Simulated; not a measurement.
# CuO (P1): a series of runs, part 2 of 2

### Step 4. Band structure, PBEsol+U

Input file input.yaml:

```yaml
crystal:
  lattice:
    - [0.18960382, -2.17228837, -2.0431441]
    - [-2.01972352, 0.10629521, -1.95983549]
    - [2.38320037, 2.28583939, -4.38944304]
  atoms:
    - { symbol: Cu, position: [0.45623224, 0.53068563, 0.48541174] }
    - { symbol: Cu, position: [0.97428428, 0.98586739, 0.0243612] }
    - { symbol: O, position: [0.80166267, 0.74472112, 0.73928024] }
    - { symbol: O, position: [0.26782081, 0.23872587, 0.25094681] }
hamiltonian:
  xc: pbesol
  pseudopotentials: { kind: paw }
  hubbard: { sites: [{ species: Cu, l: d, u_eff: 4.5 }] }
kpoints:
  mp_grid: { grid: [10, 10, 5] }
  band_path:
    path:
      - [[0.0, 0.0, -0.5], [0.0, 0.0, 0.0], [-0.5, 0.0, 0.0]]
      - [[-0.5, 0.0, -0.5], [0.0, 0.0, 0.0], [0.5, 0.5, 0.5]]
      - [[0.5, 0.5, 0.0], [0.0, 0.0, 0.0], [0.0, 0.5, 0.5]]
      - [[0.0, 0.5, 0.0], [0.0, 0.0, 0.0]]
    npoints: 14
scf:
  occupations: { method: fermi_dirac, width: 0.05 }
  n_extra_bands: 10
output:
  forces: true
  stress: true
  eigenvalues: true
  fatbands: false
```

Potentials or basis: built-in PAW.

Run with:

```bash
> dft run input.yaml --threads 2 --pin off --max-ram 5632MiB --backend cpu --events-out ev --progress --plain --runs-dir out
```

The log of the run:

```text
Warning: RAYON_NUM_THREADS=2 ignored (pool sized by the plan → 2); use --threads N
Cu: projections on atomic orbitals take those of the free atom [Ne] 3s2 3p6 3d10 4s1, of charge +0.00 (hamiltonian.pseudopotentials.projection_atoms); the dataset's partial waves leave at most 2.0e-6 of an orbital's norm unspanned inside its sphere
O: projections on atomic orbitals take those of the free atom [He] 2s2 2p4, of charge +0.00 (hamiltonian.pseudopotentials.projection_atoms); the dataset's partial waves leave at most 1.9e-8 of an orbital's norm unspanned inside its sphere
scf.n_extra_bands = 10 over 25 filled bands (N_el = 50.0): the run solves 35 bands
Engine: dft, aarch64-unknown-linux-gnu
Pseudopotentials: kind: paw
Pseudopotential: Cu, paw, valence charge 19, recommended cutoff 420 eV (normal), Cu.paw
Pseudopotential: O, paw, valence charge 6, recommended cutoff 420 eV (normal), O.paw
Functional definition: PBEsol
  exchange = pbesol_x
  correlation = pbesol_c
Crystal: 4 atoms, lattice volume = 40.116 Å³
Basis set: ecut = 420 eV, 785 PW (Γ), exchange–correlation on 40×40×80 points (8 copies of the dense FFT grid, shifted against one another)
Bands: 35, of which v1, the nominal top of the filled ones, is band 25 counted from 1 (24 counted from 0)
[... 49 lines left out ...]
  E_aug_tail   = 0.005147  (compensation charges beyond the density's cutoff)
  E_ewald      = -6853.582391
  E_core_change = 0.482980  (= ΣΔE_core)
  E_smearing   = -0.027076  (= −TS)
  E_closure    = 0.000000  (closes the sum)
  Σ components = -14293.410511   (vs F -14293.410511, Δ=0.00e0)
--- Forces (eV/Å), atoms counted from 1 ---
  atom   1  Cu     1.00818049    -0.11627272    -1.15154545
  atom   2  Cu    -0.67406154    -0.97200563     0.47003030
  atom   3  O      0.04935420     0.55841998     0.00822940
  atom   4  O     -0.38348322     0.52983656     0.67329612
  max |Σ_I F_I| component: 2.18e-5 eV/Å
--- Stress (GPa, compression-positive) ---
      -10.242840       1.216851       6.921540
        1.216851      -8.144939       1.596797
        6.921540       1.596797     -10.145208
  P = ⅓ Tr σ = -9.5110 GPa (-95.110 kbar)
--- Band table (eV; the first three rows and the last of 252) ---
  k-point 0: bands = ["-99.3529", "-99.2191", "-56.9171", "-56.9048", "-56.8925", "-56.8753", "-56.7697", "-56.6407", "-7.6394", "-6.2680", "4.0751", "6.1354", "6.6707", "7.3766", "7.5290", "7.8271", "7.9001", "8.2412", "8.4260", "8.5180", "8.9866", "9.4490", "10.0805", "10.3048", "11.5023", "11.8434", "12.8063", "17.7411", "19.9774", "25.3616", "27.9192", "28.1760", "28.8720", "29.8627", "31.5962"]
  k-point 1: bands = ["-99.3527", "-99.2189", "-56.9170", "-56.9048", "-56.8926", "-56.8753", "-56.7698", "-56.6407", "-7.5870", "-6.3440", "4.3352", "6.1913", "6.7201", "7.0899", "7.5024", "7.8251", "7.9169", "8.1982", "8.3822", "8.4131", "8.8283", "9.1570", "10.2792", "10.5130", "11.4252", "11.7283", "13.4618", "17.2328", "20.5599", "25.5957", "26.2659", "28.2055", "28.8664", "30.6732", "31.5329"]
  k-point 2: bands = ["-99.3525", "-99.2187", "-56.9168", "-56.9048", "-56.8927", "-56.8754", "-56.7698", "-56.6408", "-7.4870", "-6.4816", "4.9854", "6.0732", "6.6212", "6.9048", "7.3118", "7.7846", "7.9030", "8.1622", "8.2677", "8.3550", "8.5158", "8.9211", "10.7220", "10.9464", "11.1803", "11.4157", "14.7385", "16.1548", "21.8589", "24.0273", "26.2854", "28.0351", "28.9762", "30.4081", "31.3356"]
  k-point 251: bands = ["-99.3512", "-99.2173", "-56.9241", "-56.9136", "-56.9044", "-56.8822", "-56.7771", "-56.6440", "-6.6255", "-5.6674", "4.6077", "5.7038", "5.9166", "6.0219", "6.6907", "7.2389", "7.9100", "8.2825", "8.5293", "8.6237", "9.1145", "9.3391", "9.9455", "10.4563", "10.7997", "11.1651", "17.9759", "18.6217", "20.5159", "20.9687", "23.2697", "23.5111", "24.8314", "25.8321", "29.0503"]
Occupation matrices written to <dir>
```

It took 35 s on 2 threads of Arm Neoverse V1, shared host; peak memory 0.66 GiB.

What came out:

| Item | Value |
| --- | --- |
| Free energy | -14293.4105 eV |
| Pressure | -9.5 GPa |
| Largest force | 1.535 eV/Å |
| Band gap on the k mesh | none (metal or under the smearing width) |

Forces on the atoms (eV/Å):
```
Cu   1.008 -0.116 -1.152
Cu  -0.674 -0.972  0.470
O    0.049  0.558  0.008
O   -0.383  0.530  0.673
```

Levels at the corners of the path, in eV from the Fermi level:
```
point  band 21  band 22  band 23  band 24  band 25  band 26  band 27  band 28
    X    -2.67    -2.25    -0.26    -0.10    -0.02     0.12     4.09     4.55
    Γ    -2.16    -1.69    -1.06    -0.84     0.36     0.70     1.66     6.60
    Y    -2.23    -2.10    -1.22    -0.75    -0.24    -0.14     7.14     7.50
    L    -2.40    -2.03    -2.01    -1.72     0.46     0.80     5.74     6.46
    Γ    -2.16    -1.69    -1.06    -0.84     0.36     0.70     1.66     6.60
    Z    -1.96    -1.85    -0.86    -0.78    -0.35    -0.21     7.00     7.67
    N    -2.48    -2.04    -1.72    -1.64     0.48     0.86     5.71     6.25
    Γ    -2.16    -1.69    -1.06    -0.84     0.36     0.70     1.66     6.60
    M    -2.35    -2.05    -1.82    -1.68     0.34     0.80     5.99     6.35
    R    -2.11    -1.95    -1.12    -0.82    -0.25    -0.18     7.43     7.65
    Γ    -2.16    -1.69    -1.06    -0.84     0.36     0.70     1.66     6.60
```

Eigenvalues of the final occupation matrices:
```tsv
site	spin	trace	eigenvalues
site 1	1	4.77	0.89 0.90 1.00 1.00 1.00
site 2	1	4.79	0.87 0.93 1.00 1.00 1.00
```

Caveat: the pressure holds a Pulay correction of +0.8 GPa for the finite cutoff; the run has no spin polarisation; U without spin polarisation on a metal has little footing; the PAW data sets come from PBE, with cores solved anew for the run's functional, which leaves a small shift of forces and pressure; forces of over 1 eV/Å show positions far from the minimum, so gaps and moduli don't describe the material at rest.

### Step 5. The runs side by side

| level | U | hubbard projectors | double counting | gap on the mesh (eV) | pressure (GPa) | largest force (eV/Å) |
| --- | --- | --- | --- | --- | --- | --- |
| PBE | - | - | - | none | -3.6 | 1.65 |
| PBE+U | Cu d U = 5.3 eV | ortho-atomic (the default) | fll (the default) | none | -0.5 | 1.64 |
| PBEsol+U | Cu d U = 4.5 eV | ortho-atomic (the default) | fll (the default) | none | -9.5 | 1.53 |

Alike in all rows: task band structure; potentials or basis built-in PAW; no spin polarisation; cell as given; k mesh 10 × 10 × 5; cutoff (eV) 420; smearing fermi-dirac 0.05 eV.

Every run on the cell as given and a fine mesh finds a metal. The pressure there spans -9.5 GPa (PBEsol+U) to -0.5 GPa (PBE+U); a positive pressure means that this level wants a larger cell, a negative one a smaller.

Caveats: the run has no spin polarisation; forces of over 1 eV/Å show positions far from the minimum, so gaps and moduli don't describe the material at rest; U without spin polarisation on a metal has little footing (some runs); semilocal functionals often make such compounds metallic where correlation or magnetic order opens a gap, which also shifts bond lengths (some runs); the PAW data sets come from PBE, with cores solved anew for the run's functional, which leaves a small shift of forces and pressure (some runs).

Absolute energies hang on the potentials; compare differences alone.
